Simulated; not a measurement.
## Si: the effect of functional

Si:

```
CELL_PARAMETERS angstrom
3.85669 0.00000 0.00000
-1.92835 3.33999 0.00000
0.00000 0.00000 6.37456
ATOMIC_POSITIONS crystal
Si 0.66667 0.33333 0.93699
Si 0.33333 0.66667 0.43699
Si 0.66667 0.33333 0.56301
Si 0.33333 0.66667 0.06301
```

This isn't the form of Si at room conditions, which is diamond.

The cell isn't the ideal one: volume scaled by 1.02.

Alike in all runs:

| Quantity | Value |
| --- | --- |
| Program | unnamed code |
| Task | single point |
| Potentials or basis | all-electron LAPW, scalar-relativistic |
| Basis error allowed | 0.002 eV/atom |
| k mesh | 8 × 8 × 4 |
| Occupations | fermi-dirac, width 0.05 eV |
| Spin | no spin polarisation |

| functional | cutoff | gap on the mesh (eV) | pressure (GPa) | largest force (eV/Å) |
| --- | --- | --- | --- | --- |
| LDA | 193 eV (chosen from the basis error) | 0.36 | -3.7 | 0.02 |
| PBEsol | 193 eV (chosen from the basis error) | ? | ? | ? |
| r2SCAN | 192 eV (chosen from the basis error) | 0.64 | -1.6 | 0.01 |

Task: What does the run with functional PBEsol give?

Result: gap on the mesh 0.35 eV; pressure -2.2 GPa; largest force 0.02 eV/Å.

A k mesh can miss the band edges.

Runs at the PBE level aren't shown here.

Wall time of the runs with 4 atoms in the input: LDA single point, 1.6 s; PBEsol single point, 1.6 s; r2SCAN single point, 2 s. They ran on 2 threads of AMD EPYC 9R45 (Zen 5). Each time covers all that its run computed. The hosts were shared, so the times are rough. The program was a development build.
